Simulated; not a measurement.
# Swapping elements in the structure of Ag

Theory: DFT r2SCAN, scalar-relativistic, plane waves, PAW. (500 eV cutoff, 18×18×18 k-mesh, Gaussian smearing of 0.10 eV, no spin polarisation)

Starting point, cell and atoms relaxed:

```
CELL_PARAMETERS angstrom
-1.63427 1.63427 1.63427
1.63427 -1.63427 1.63427
1.63427 1.63427 -1.63427
ATOMIC_POSITIONS crystal
Ag 0.00000 0.00000 0.00000
```

Each substitution replaces an element on all its sites; cell and atoms are then relaxed within the symmetry of the start. The crystals needn't be the stable forms of their compositions. Mesh and smearing follow each crystal's size and gap, and all runs are without spin polarisation.

Energies of formation count from the elements' standard states in the same functional (gases as molecules, bromine and mercury as crystals, carbon as graphite, phosphorus as black phosphorus), at zero temperature and without zero-point motion.

Spin-orbit coupling is left out, which matters for the bands and energies of heavy elements.

Problem. Rank these by volume per atom, smallest first.
A. Cd (Ag→Cd)
B. Au (Ag→Au)
C. Li (Ag→Li)
D. Tl (Ag→Tl)
E. Na (Ag→Na)
F. Ag (the start)
G. Cu (Ag→Cu)

Solution. G (11.47 Å³), F (17.46 Å³), B (17.57 Å³), C (21.04 Å³), A (22.12 Å³), D (29.98 Å³), E (37.38 Å³).

Problem. Rank them by formation energy in this structure, most negative first. Some lie within 10 meV/atom of each other, which is a tie at this accuracy.
A. Ag (the start)
B. Au (Ag→Au)
C. Li (Ag→Li)
D. Cu (Ag→Cu)
E. Cd (Ag→Cd)
F. Na (Ag→Na)
G. Tl (Ag→Tl)

Solution. C (0.000 eV/atom), F (0.000 eV/atom), G (0.004 eV/atom), B (0.020 eV/atom), D (0.039 eV/atom), A (0.040 eV/atom), E (0.083 eV/atom).

Cost: 14 of the runs behind this took 4.4 to 25 s of wall time each (median 11 s), on one thread of Arm Neoverse V2 or Intel Xeon Platinum 8488C (Sapphire Rapids), where recorded. Launch command of the longest: `dft run input.yaml --threads 1 --pin off --max-ram 2560MiB --backend cpu --events-out ev --progress --plain --runs-dir out`. Some hosts were shared, so the times are rough. The program was a development build.
